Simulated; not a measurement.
## VPt₂: input and output

The input, for the program (plane waves, PAW):

```yaml
crystal:
  lattice:
    - [0.0, 0.0, 3.76009182]
    - [-2.70132912, 8.23559058, 0.0]
    - [1.35066456, 4.11779529, -1.88004591]
  atoms:
    - { symbol: Pt, position: [0.1705, 0.1705, 0.341] }
    - { symbol: Pt, position: [0.6705, 0.6705, 0.341] }
    - { symbol: Pt, position: [0.3295, 0.3295, 0.659] }
    - { symbol: Pt, position: [0.8295, 0.8295, 0.659] }
    - { symbol: V, position: [0.0, 0.0, 0.0], spin: 2, spin_axis: [0.28592, 0.8717, -0.39799] }
    - { symbol: V, position: [0.5, 0.5, 0.0], spin: 2, spin_axis: [0.28592, 0.8717, -0.39799] }
  symmetry: { tolerance: 0.0003 }
kpoints:
  mp_grid: { grid: [7, 4, 7], shift: [0, 0, 0] }
  band_path:
    path:
      - [0.0, 0.0, 0.0]
      - [0.0, 1.0, 0.5]
      - [0.0, 0.55379421, 0.7231029]
      - [0.0, -0.55379421, 0.2768971]
      - [0.0, 0.0, 0.0]
      - [-0.60422632, 0.0, 0.30211316]
      - [-0.39577368, 1.0, 0.69788684]
      - [0.0, 1.0, 0.5]
      - [0.0, 0.0, 0.0]
      - [0.0, 0.0, 0.5]
      - [-0.5, 0.0, 0.75]
    npoints: 6
magnetization:
  noncollinear: true
  spin_orbit: true
scf:
  occupations: { method: fermi_dirac }
  lower_state_search: "off"
  max_iter: 200
hamiltonian:
  pseudopotentials: { kind: paw_fr }
  xc: pbesol
basis:
  ecutwfc: 420
  fft_grid_basis: typed
output:
  forces: true
  stress: true
  eigenvalues: true
  bader: true
  populations: true
  elf: true
  write_potential: true
  volumetric_format: npy
  dos:
    e_range: [-12, 8]
    de: 0.05
    projected: { site_lists: { Pt: [Pt], V: [V] } }
    method: { smearing: { sigma: 0.1, scheme: gaussian } }
checkpoint:
  read: saved_state
```

The run starts from an earlier solution of this cell. The state carries no moments; the state need not be the lowest.

Output (shortened):

```
SCF iter   1: F=—  Δρ=6.00e-3  dr2=3.42e-3  dr2_m=4.12e-5  |M|=1.80e-3 ∫|m|=2.36e-3 μB mc-row=0.0e0
SCF iter   2: F=—  Δρ=4.28e-3  dr2=1.37e-3  dr2_m=2.05e-5  |M|=1.58e-3 ∫|m|=2.04e-3 μB mc-row=0.0e0
SCF iter   3: F=—  Δρ=1.56e-3  dr2=2.27e-4  dr2_m=1.02e-5  |M|=1.39e-3 ∫|m|=1.77e-3 μB mc-row=0.0e0
SCF iter   4: F=—  Δρ=2.94e-4  dr2=3.37e-5  dr2_m=5.09e-6  |M|=1.23e-3 ∫|m|=1.56e-3 μB mc-row=0.0e0
SCF iter   5: F=—  Δρ=1.01e-4  dr2=1.63e-6  dr2_m=2.57e-6  |M|=1.10e-3 ∫|m|=1.40e-3 μB mc-row=0.0e0
SCF iter   6: F=—  Δρ=7.24e-5  dr2=9.22e-7  dr2_m=1.31e-6  |M|=9.88e-4 ∫|m|=1.26e-3 μB mc-row=0.0e0
SCF iter   7: F=—  Δρ=5.24e-5  dr2=1.79e-8  dr2_m=6.86e-7  |M|=8.84e-4 ∫|m|=1.13e-3 μB mc-row=0.0e0
SCF iter   8: F=—  Δρ=3.85e-5  dr2=1.01e-8  dr2_m=3.69e-7  |M|=7.92e-4 ∫|m|=1.03e-3 μB mc-row=0.0e0
SCF iter   9: F=—  Δρ=2.89e-5  dr2=3.03e-10  dr2_m=2.06e-7  |M|=7.09e-4 ∫|m|=9.26e-4 μB mc-row=0.0e0
SCF iter  10: F=—  Δρ=2.23e-5  dr2=1.39e-10  dr2_m=1.22e-7  |M|=6.34e-4 ∫|m|=8.37e-4 μB mc-row=0.0e0
SCF iter  11: F=-55445.2590 eV  Δρ=1.77e-5  dr2=1.41e-11  dr2_m=7.60e-8  |M|=5.68e-4 ∫|m|=7.56e-4 μB mc-row=0.0e0
SCF iter  12: F=-55445.2590 eV  Δρ=1.45e-5  dr2=2.76e-12  dr2_m=5.05e-8  |M|=5.09e-4 ∫|m|=6.82e-4 μB mc-row=0.0e0
SCF iter  13: F=-55445.2590 eV  Δρ=1.22e-5  dr2=4.03e-13  dr2_m=3.55e-8  |M|=4.55e-4 ∫|m|=6.16e-4 μB mc-row=0.0e0
SCF iter  14: F=-55445.2590 eV  Δρ=1.04e-5  dr2=1.40e-13  dr2_m=2.60e-8  |M|=4.08e-4 ∫|m|=5.56e-4 μB mc-row=0.0e0
SCF iter  15: F=-55445.2590 eV  Δρ=9.12e-6  dr2=7.16e-14  dr2_m=1.98e-8  |M|=3.65e-4 ∫|m|=5.01e-4 μB mc-row=0.0e0
SCF iter  16: F=-55445.2590 eV  Δρ=2.66e-6  dr2=3.93e-13  dr2_m=1.74e-9  |M|=6.19e-5 ∫|m|=1.04e-4 μB mc-row=0.0e0
SCF iter  17: F=-55445.2590 eV  Δρ=3.44e-7  dr2=1.12e-11  dr2_m=3.05e-11  |M|=1.91e-6 ∫|m|=1.18e-5 μB mc-row=0.0e0
Magnetization: |M| = 0.0000 μB,  M = (+0.0000, +0.0000,  0.0000) μB
Absolute magnetization: 0.0000 μB (∫|m|, with the PAW one-centre terms)
  site 0: m = ( 0.0000,  0.0000, +0.0000) μB, |m| = 0.0000 μB  (R = 1.08 Å)
  site 1: m = ( 0.0000,  0.0000, +0.0000) μB, |m| = 0.0000 μB  (R = 1.08 Å)
  site 2: m = ( 0.0000,  0.0000, +0.0000) μB, |m| = 0.0000 μB  (R = 1.08 Å)
  site 3: m = ( 0.0000,  0.0000, +0.0000) μB, |m| = 0.0000 μB  (R = 1.08 Å)
  site 4: m = (+0.0000, +0.0000,  0.0000) μB, |m| = 0.0000 μB  (R = 1.10 Å)
  site 5: m = (+0.0000, +0.0000,  0.0000) μB, |m| = 0.0000 μB  (R = 1.10 Å)
Free energy (F): -55445.2590 eV
Harris-Foulkes:  -55445.2590 eV  (|F-HF|=4.37e-11)
Internal energy: -55445.1163 eV  (E = F + TS)
E sigma→0 (E₀):  -55445.1876 eV
Entropy (-TS):   -0.1426 eV (-23.770 meV/atom)
Fermi energy:    22.6343 eV
--- Forces (eV/Å), atoms counted from 1 ---
  atom   1  Pt    -0.0005    -0.4994     0.0000
  atom   2  Pt    -0.0005    -0.4994     0.0000
  atom   3  Pt     0.0005     0.4994     0.0000
  atom   4  Pt     0.0005     0.4994     0.0000
  atom   5  V      0.0000     0.0000     0.0000
  atom   6  V      0.0000     0.0000     0.0000
--- Stress (GPa, compression-positive) ---
        3.3830       0.1347       0.0000
        0.1347       7.0691       0.0000
        0.0000       0.0000       3.9017
  P = ⅓ Tr σ = 4.7846 GPa (47.846 kbar)
--- Löwdin populations: 6 sites ---
  site symbol       q [e]
     0     Pt     17.8711
     1     Pt     17.8711
     2     Pt     17.8711
     3     Pt     17.8711
     4      V     12.7171
     5      V     12.7171
  spilling = 0.0110 (of n_electrons = 98.0000)
```

Origin: a database entry at a rescaled volume. Caveats: the SCF threshold is loose for a stress; the k mesh is coarse if the cell is a metal.

Run time: the run behind this (6 atoms in its input) took 13 min of wall time on 2 threads (processor not recorded). The program was a development build.
